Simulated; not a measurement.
The system is SbAs.

```xyz
2
Lattice="2.0327 1.1736 3.7166 -2.0327 1.1736 3.7166 0.0000 -2.3472 3.7166" Properties=species:S:1:pos:R:3 pbc="T T T"
Sb    0.0000    0.0000    8.5954
As    0.0000    0.0000    2.5544
```

The cell is a database's computed one.

Base run:

| Item | Value |
| --- | --- |
| Program | unnamed code |
| Functional | BLYP |
| Potentials or basis | all-electron LAPW, scalar-relativistic |
| Cutoff | 251 eV |
| Density cutoff | 1005 eV |
| Basis error allowed | 0.001 eV/atom |
| k mesh | 8 × 8 × 8 |
| Occupations | fermi-dirac, width 0.05 eV |
| Spin | no spin polarisation |

Its results: pressure 5.5 GPa; largest force 0.159 eV/Å.

Question: The run is repeated on the same cell with these changes: functional from BLYP to r2SCAN. What comes out?

Answer: Pressure -0.2 GPa; largest force 0.067 eV/Å.

Not every run made on this cell is shown here.

Wall time of the runs with 2 atoms in the input: BLYP band structure, 37 s; r2SCAN band structure, 52 s. They ran on one thread of Arm Neoverse V1. This isn't a like-for-like benchmark. The hosts were shared, so the times are rough. The program was a development build.
